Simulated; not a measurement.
# MnI2 under changes of volume

One of the cells (34.071 Å³/atom); the others are scaled copies at fixed shape and fractional positions:

```
CELL_PARAMETERS angstrom
4.16000 0.00000 0.00000
-2.08000 3.60267 0.00000
0.00000 0.00000 6.82000
ATOMIC_POSITIONS crystal
I 0.66667 0.33333 0.75000
I 0.33333 0.66667 0.25000
Mn 0.00000 0.00000 0.00000
```

| Quantity | Value |
| --- | --- |
| Program | unnamed code |
| Functional | LDA |
| Potentials or basis | built-in PAW |
| Cutoff | 420 eV (not typed: the program's choice for these potentials) |
| k mesh | 6 × 6 × 4 |
| Occupations | fermi-dirac, width 0.05 eV |
| Spin | collinear spin, ferromagnetic start |
| Starting moments | [0.0, 0.0, 4.0] μB |

| volume (Å³/atom) | energy over the lowest point (meV/atom) | pressure (GPa) | gap on the mesh (eV) | largest force (eV/Å) |
| --- | --- | --- | --- | --- |
| 32.026 | 0.00 | -2.3 | 0.65 | 0.401 |
| 32.708 | 11.04 | -2.9 | 0.73 | 0.494 |
| 33.389 | 24.61 | -3.5 | 0.81 | 0.579 |
| 34.071 | 40.42 | -4.0 | 0.87 | 0.658 |
| 34.752 | 58.20 | -4.4 | 0.94 | 0.730 |
| 35.433 | 77.69 | -4.8 | 1.00 | 0.796 |
| 36.115 | ? | ? | ? | ? |

Problem. What does the run at 36.115 Å³/atom give?

Solution. Energy over the lowest point 98.69 meV/atom; pressure -5.1 GPa; gap on the mesh 1.05 eV; largest force 0.858 eV/Å.

Worked out: A Birch-Murnaghan fit of order 3 (a polynomial in V^(-2/3)) to the other rows has no minimum within the range. It gives 98.74 meV/atom at 36.115 Å³/atom, against the run's 98.69, and -dE/dV = -5.1 GPa, against -5.1. A straight line through the other rows of the gap, of slope 3.45 eV per unit of ln V, extrapolates to 1.07 eV, against the run's 1.05.

Energies are extrapolated to zero smearing.

Caveats: spin-orbit coupling is left out, which moves the levels of the heavy elements; the cell's inner coordinates are idealised or old, which leaves forces on the atoms; the PAW data sets come from PBE, with cores solved anew for the run's functional, which leaves a small shift of forces and pressure.

A mesh can miss the band edges.

Run times: 7 timed runs behind this (LDA single point; inputs of 3 atoms) took 8.3 to 10 s of wall time each (median 9.6 s), on one thread of Intel Xeon at 2.3 GHz. Launch command: `dft run input.yaml --threads 1 --pin off --max-ram 3584MiB --backend cpu --events-out ev --progress --plain --runs-dir out`. The hosts were shared, so the times are rough. The program was a development build.
